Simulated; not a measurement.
Set up this calculation, as the native input.

```yaml
Task: elastic constants
Functional: PBE
Potentials_or_basis: built-in PAW
Cutoff: "420 eV (not typed: the program's choice for these potentials)"
k_mesh: 6 × 6 × 6
Occupations: fermi-dirac, width 0.05 eV
Spin: no spin polarisation
Atoms_under_strain: relaxed
```

Crystal: TiPd.

```
Pd Ti
1.0
     3.18000    0.00000    0.00000
     0.00000    3.18000    0.00000
     0.00000    0.00000    3.18000
Pd Ti
1 1
Direct
  0.00000 0.00000 0.00000
  0.50000 0.50000 0.50000
```

One way to write it, as run:

input.yaml

```yaml
crystal:
  lattice:
    - [3.18, 0.0, 0.0]
    - [0.0, 3.18, 0.0]
    - [0.0, 0.0, 3.18]
  atoms:
    - { symbol: Pd, position: [0.0, 0.0, 0.0] }
    - { symbol: Ti, position: [0.5, 0.5, 0.5] }
hamiltonian:
  xc: pbe
  pseudopotentials: { kind: paw }
kpoints:
  mp_grid: { grid: [6, 6, 6] }
scf:
  occupations: { method: fermi_dirac, width: 0.05 }
output:
  forces: true
  stress: true
elastic:
  mode: relaxed_ion
  stencil: two_point
```

Potentials or basis: built-in PAW.

Launch:

```console
$ dft run input.yaml --threads 2 --pin off --max-ram 5632MiB --backend cpu --events-out ev --progress --plain --runs-dir out
```

Results of the run:

* Pressure: -0.9 GPa
* Band gap on the k mesh: none (metal or under the smearing width)
* Elastic constants C11, C12, C44: 105, 169, 51 GPa
* Voigt bulk modulus: 148 GPa

Caveat: the elastic tensor has a negative eigenvalue, so either the cell is unstable as it stands or the mesh is too thin.

It took 3.3 s on 2 threads of Intel(R) Xeon(R) Platinum 8488C (Sapphire Rapids), with other jobs on the host, peak memory 0.37 GiB.
